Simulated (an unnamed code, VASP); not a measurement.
**CoO, level by level in two programs**

```
Co O
1.0
     0.00000    2.15955    2.15955
     2.15955    0.00000    2.15955
     2.15955    2.15955    0.00000
Co O
1 1
Direct
  0.00000 0.00000 0.00000
  0.50000 0.50000 0.50000
```

Change from the starting cell: volume scaled by 1.04.

Single points on this cell with VASP 6.6.1 and the unnamed code. Each row is one pair of runs. Alike in all rows: spin: collinear, ferromagnetic start; k mesh: 11 × 11 × 11; smearing: fermi-dirac, width 0.05 eV; VASP's potentials, cutoff: VASP PAW PBE potentials, release 64 (Co, O), 520 eV.

| level | unnamed code's potentials, cutoff | gap on the k mesh at the Fermi level (eV), VASP | gap on the k mesh at the Fermi level (eV), the unnamed code | pressure (GPa), VASP | pressure (GPa), the unnamed code | net moment per atom (μB), VASP | net moment per atom (μB), the unnamed code |
| --- | --- | --- | --- | --- | --- | --- | --- |
| PBE | PseudoDojo standard (PBE files) with unnamed-code NC, 1306 eV | none | ? | -8.3 | ? | 1.48 | ? |
| PBE | unnamed-code PAW, 420 eV | none | none | -8.3 | -7.9 | 1.48 | 1.49 |
| PBEsol | unnamed-code PAW, 420 eV | none | none | -16.8 | -16.4 | 1.49 | 1.50 |

Question: Fill in what the unnamed code gave in row 1.

Answer: gap on the k mesh at the Fermi level (eV): none; pressure (GPa): -8.0; net moment per atom (μB): 1.50.

A gap of «none» marks a metal or a gap that the smearing closes.

Caveats: a cell with one magnetic atom can't hold antiferromagnetic order, which such compounds often take (some rows); semilocal functionals often make such compounds metallic where correlation or magnetic order opens a gap, which also shifts bond lengths (some rows); the PAW data sets were made with another functional, which shifts forces and pressure a little (VASP); the pressure holds a Pulay correction of +0.7 GPa for the finite cutoff (unnamed code); the PAW data sets come from PBE, with cores solved anew for the run's functional, which leaves a small shift of forces and pressure (unnamed code).

Wall times: PBE single point in the unnamed code (2 runs), 5.8 to 8.2 s each on 1 to 2 threads; PBEsol single point in the unnamed code, 11 s on one thread. They ran on various AMD EPYC, Arm Neoverse and Intel Xeon processors. Each time covers all that its run computed. The hosts were shared, and the unnamed code was a development build.
